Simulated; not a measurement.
MnO₂: checking an input

The cell (6 atoms) is MnO₂ as a measured crystal structure (space group P4_2/mnm). Source: COD entry 2105790, which need not be the ambient phase.

Method: DFT, PBE, PAW, plane waves, scalar-relativistic.

```yaml
crystal:
  lattice:
    - [4.3983, 0.0, 0.0]
    - [0.0, 4.3983, 0.0]
    - [0.0, 0.0, 2.873]
  atoms:
    - { symbol: Mn, position: [0.0, 0.0, 0.0] }
    - { symbol: Mn, position: [0.5, 0.5, 0.5] }
    - { symbol: O, position: [0.30515, 0.30515, 0.0] }
    - { symbol: O, position: [0.19485, 0.80515, 0.5] }
    - { symbol: O, position: [0.69485, 0.69485, 0.0] }
    - { symbol: O, position: [0.80515, 0.19485, 0.5] }
hamiltonian:
  xc: pbe
  pseudopotentials: { kind: paw }
basis:
  ecutwfc: 420
kpoints:
  mp_grid: { grid: [5, 5, 7] }
scf:
  occupations: { method: fermi_dirac, width: 0.02 }
  lower_state_search: "off"
  n_extra_bands: 0
  max_iter: 50
output:
  forces: true
  stress: true
```

A semilocal functional without U tends to delocalise d and f electrons, and can give a metal where the real compound is an insulator. Spin is off, though the compound may be magnetic.

Launched as:
```sh
dft run input.yaml --threads 2 --pin off --max-ram 5120MiB --backend cpu --events-out ev --progress --plain --runs-dir out
```

Machine: 2 threads of Arm Neoverse V2, with other jobs on the host.

**Question.** Does the program run this input?

**Answer.** No, it refuses it: inconsistent input (scf.n_extra_bands, scf.occupations.method): n_bands = 27 leaves no empty band above the 27 bands per channel that the deck's 54 electrons occupy, and the occupations search for the Fermi level (a smearing at a finite width, or tetrahedra): a level found among occupied bands alone can fill a metal as an insulator [...]

**Question.** What has to change?

**Answer.** The setting at fault is “0 bands beyond the filled ones”: with Fermi–Dirac smearing of 0.02 eV and the automatic number of bands the same cell converges in 7 iterations, with no gap on the k-mesh. Changes that cure it: 12 bands beyond the filled ones (7 iterations).
